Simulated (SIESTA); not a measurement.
**ScCu2O2 in SIESTA: convergence with real-space mesh cutoff**

Slab: ScCu2O2, a slab with vacuum.

```
Cu O Sc
1.0
     3.21550    0.00000    0.00000
    -1.60775    2.78470    0.00000
     0.00000    0.00000   20.69633
Cu O Sc
2 2 1
Direct
  0.66667 0.33333 0.36238
  0.33333 0.66667 0.63762
  0.66667 0.33333 0.44925
  0.33333 0.66667 0.55075
  0.00000 0.00000 0.50000
```

* Program: SIESTA 5.4.2
* Task: single point
* Functional: PBEsol
* Potentials or basis: PseudoDojo 0.4 standard (PBEsol files)
* Basis: DZP (energy shift 0.003 Ry; two zetas on semicore shells)
* Grid cutoff: 100 Ry
* Energy shift: 0.003 Ry
* k mesh: 8 × 8 × 1
* Occupations: fermi-dirac, width 0.05 eV
* Spin: no spin polarisation

These are the settings of the first run; the series varies real-space mesh cutoff, with any setting tied to it.

Hardware: 1 thread of Arm Neoverse V2, on a shared host.

Problem. The values tried are 100 Ry, 150 Ry, 200 Ry, 300 Ry, 400 Ry, 500 Ry, 700 Ry, 900 Ry, 1200 Ry, loosest first. From which on does the energy stay within 1 meV/atom of the tightest run that finished?

Solution. From 500 Ry on.

```
real-space mesh cutoff  energy less the tightest run, at zero smearing (meV/atom)  largest force (eV/Å)  SCF cycles  CPU time (s)  peak memory (GiB)
                100 Ry                                                     -49.31                 1.427          19            20               0.18
                150 Ry                                                     -10.81                 1.413          21            26               0.19
                200 Ry                                                      -9.64                 1.423          20            26                0.2
                300 Ry                                                      -2.85                 1.445          18            32               0.23
                400 Ry                                                      -1.10                 1.441          18            43               0.27
                500 Ry                                                      -0.57                 1.441          19            56               0.32
                700 Ry                                                      -0.15                 1.444          20            89               0.44
                900 Ry                                                      -0.07                 1.443          19           110               0.54
               1200 Ry                                                       0.00                 1.443          19           150               0.68
```

Against the tightest run, the largest force stays within 0.005 eV/Å from 300 Ry on. Values are those asked for, which the program may round to a finer grid. The tightest run that finished is the yardstick and may itself not be fully converged.

Caveat, for the tightest run too: an odd number of electrons without spin polarisation forces a metal; a magnetic or distorted state may lie lower; the run has no spin polarisation.
